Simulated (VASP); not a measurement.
Crystal: FeCuNi.

```
Cu Ni Fe
1.0
     2.47292    0.00000    0.00000
    -1.23646    2.14161    0.00000
     0.00000    0.00000    6.17562
Cu Ni Fe
1 1 1
Direct
  0.33333 0.66667 0.99986
  0.66667 0.33333 0.65777
  0.00000 0.00000 0.34238
```

The cell comes from a database or a generator and needn't be the stable form of this composition.

```yaml
Program: VASP 6.6.1
Task: single point
Functional: PBE
Potentials_or_basis: VASP PAW PBE potentials, release 64 (Cu, Ni, Fe)
Cutoff: 520 eV
k_mesh: 12 × 12 × 5
Occupations: fermi-dirac, width 0.05 eV
Spin: collinear spin, ferromagnetic start
Starting_moments: "[0.6, 1.0, 3.0] μB"
```

On this cell: pressure 11.2 GPa; largest force 0.527 eV/Å; net moment 3.03 μB per cell; site moments Cu +0.04; Ni +0.60; Fe +2.38 μB; band gap on the k mesh none (metal or under the smearing width).

The same run follows on a disturbed copy (atoms moved at random, drawn with an rms of 0.05 Å):

```xyz
3
Lattice="2.4729 0.0000 0.0000 -1.2365 2.1416 0.0000 0.0000 0.0000 6.1756" Properties=species:S:1:pos:R:3 pbc="T T T"
Cu   -0.0014    1.4536    6.2240
Ni    1.2622    0.7472    4.0776
Fe   -0.0300   -0.0095    2.0825
```

Task: What changes?

Result: The energy (extrapolated to zero smearing) moves by +7.7 meV/atom; pressure 11.2 GPa; largest force 0.790 eV/Å; net moment 3.03 μB per cell; site moments Cu +0.05; Ni +0.60; Fe +2.38 μB; band gap on the k mesh none (metal or under the smearing width).

Forces on the atoms (eV/Å):
```
Cu  -0.018 -0.034 -0.789
Ni  -0.087 -0.062  0.332
Fe   0.105  0.096  0.458
```

Stress tensor (GPa, compression positive):
```
11.64 -0.05 -0.08
-0.05 11.60 -0.07
-0.08 -0.07 10.35
```

Of two timed runs behind this (PBE single point; inputs of 3 atoms), the shorter took 1.8 min of wall time and the longer 7.7 min, on one MPI rank of Intel Xeon Platinum 8488C (Sapphire Rapids). Launch command: `mpirun -np 1 vasp_std > vasp.out`. The hosts were shared with other jobs, which can slow a run.
